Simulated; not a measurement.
**NbRu: equation of state with PBEsol**

Crystal: NbRu.

```
Ru Nb
1.0
     3.18400    0.00000    0.00000
     0.00000    3.18400    0.00000
     0.00000    0.00000    3.18400
Ru Nb
1 1
Direct
  0.50000 0.50000 0.50000
  0.00000 0.00000 0.00000
```

| Item | Value |
| --- | --- |
| Program | unnamed code |
| Task | equation of state |
| Functional | PBEsol |
| Potentials or basis | all-electron LAPW, scalar-relativistic |
| Basis error allowed | 0.0005 eV/atom |
| k mesh | 8 × 8 × 8 |
| Occupations | fermi-dirac, width 0.05 eV |
| Spin | no spin polarisation |

```json
{
  "Equilibrium volume": "15.48 Å³/atom",
  "Bulk modulus": "252 GPa",
  "Pressure derivative of the bulk modulus": "4.3"
}
```

Energy against volume, from the lowest point:
```tsv
volume (Å³/atom)	energy (meV/atom)
15.171	4.95
15.494	0.00
15.817	5.57
16.139	20.58
16.462	44.06
16.785	75.10
17.108	112.93
```

All runs of the series together: 100 s on 1 thread of Arm Neoverse V2, with other jobs on the host.
